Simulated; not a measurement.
Input, command and steps of a relaxation.

```yaml
crystal:
  lattice:
    - [-2.0232976856, 2.0232976856, 4.9636705479]
    - [2.0232976856, -2.0232976856, 4.9636705479]
    - [2.0232976856, 2.0232976856, -4.9636705479]
  atoms:
    - { symbol: Ca, position: [0.0, 0.0, 0.0] }
    - { symbol: P, position: [0.6357114, 0.6357114, 0.0] }
    - { symbol: P, position: [0.3642886, 0.3642886, 0.0] }
    - { symbol: Ru, position: [0.75, 0.25, 0.5] }
    - { symbol: Ru, position: [0.25, 0.75, 0.5] }
basis:
  ecutwfc: 420
kpoints:
  mp_grid: { grid: [12, 12, 12] }
hamiltonian:
  xc: pbe
scf:
  occupations: { method: gaussian, width: 0.1 }
output:
  forces: true
  stress: true
  eigenvalues: true
relax:
  adjacent_minimum: "off"
  f_tol: 0.005
  max_steps: 80
  cell: { stress_tol: 0.05 }
```

```bash
dft run input.yaml --threads 2 --pin off --max-ram 5120MiB --backend cpu --events-out ev --progress --plain --runs-dir out
```

These are results of an electronic-structure code, DFT PBE, scalar-relativistic, plane waves, PAW, not measurements.

Of 5 frames 4 are shown, positions in Å and forces in eV/Å; the SCF threshold varies from step to step. Steps run on the plane waves of an earlier cell, with a Pulay correction in the pressure. The basis is chosen afresh for the last frame, the zero of the energies, and at times for earlier ones too; energy and pressure step there, also at an unchanged geometry.

```xyz
5
Lattice="-2.0233 2.0233 4.9637 2.0233 -2.0233 4.9637 2.0233 2.0233 -4.9637" Properties=species:S:1:pos:R:3:forces:R:3 pbc="T T T" step=1 free_energy_over_end_meV_per_atom=3.11 pressure_GPa=2.55
Ca    0.0000    0.0000    0.0000    0.0000    0.0000    0.0000
P     0.0000    0.0000    6.3109    0.0000    0.0000   -0.3958
P     0.0000    0.0000    3.6164    0.0000    0.0000    0.3958
Ru    0.0000    2.0233    2.4818    0.0000    0.0000    0.0000
Ru    2.0233    0.0000    2.4818    0.0000    0.0000    0.0000
5
Lattice="-2.0343 2.0343 4.9690 2.0343 -2.0343 4.9690 2.0343 2.0343 -4.9690" Properties=species:S:1:pos:R:3:forces:R:3 pbc="T T T" step=2 free_energy_over_end_meV_per_atom=0.51 pressure_GPa=-0.02
Ca    0.0000    0.0000    0.0000    0.0000    0.0000    0.0000
P     0.0000    0.0000    6.3088    0.0000    0.0000   -0.1173
P     0.0000    0.0000    3.6292    0.0000    0.0000    0.1173
Ru    0.0000    2.0343    2.4845    0.0000    0.0000    0.0000
Ru    2.0343    0.0000    2.4845    0.0000    0.0000    0.0000
5
Lattice="-2.0334 2.0334 4.9541 2.0334 -2.0334 4.9541 2.0334 2.0334 -4.9541" Properties=species:S:1:pos:R:3:forces:R:3 pbc="T T T" step=3 free_energy_over_end_meV_per_atom=0.14 pressure_GPa=-0.08
Ca    0.0000    0.0000    0.0000    0.0000    0.0000    0.0000
P     0.0000    0.0000    6.2782    0.0000    0.0000    0.0010
P     0.0000    0.0000    3.6300    0.0000    0.0000   -0.0010
Ru    0.0000    2.0334    2.4771    0.0000    0.0000    0.0000
Ru    2.0334    0.0000    2.4771    0.0000    0.0000    0.0000
5
Lattice="-2.0350 2.0350 4.9303 2.0350 -2.0350 4.9303 2.0350 2.0350 -4.9303" Properties=species:S:1:pos:R:3:forces:R:3 pbc="T T T" step=5 free_energy_over_end_meV_per_atom=0.00 pressure_GPa=-0.02
Ca    0.0000    0.0000    0.0000    0.0000    0.0000    0.0000
P     0.0000    0.0000    6.2435    0.0000    0.0000    0.0025
P     0.0000    0.0000    3.6172    0.0000    0.0000   -0.0025
Ru    0.0000    2.0350    2.4652    0.0000    0.0000    0.0000
Ru    2.0350    0.0000    2.4652    0.0000    0.0000    0.0000
```

The run took 70 s on 2 threads of Arm Neoverse V1, with other jobs on the host, peak memory 0.6 GiB.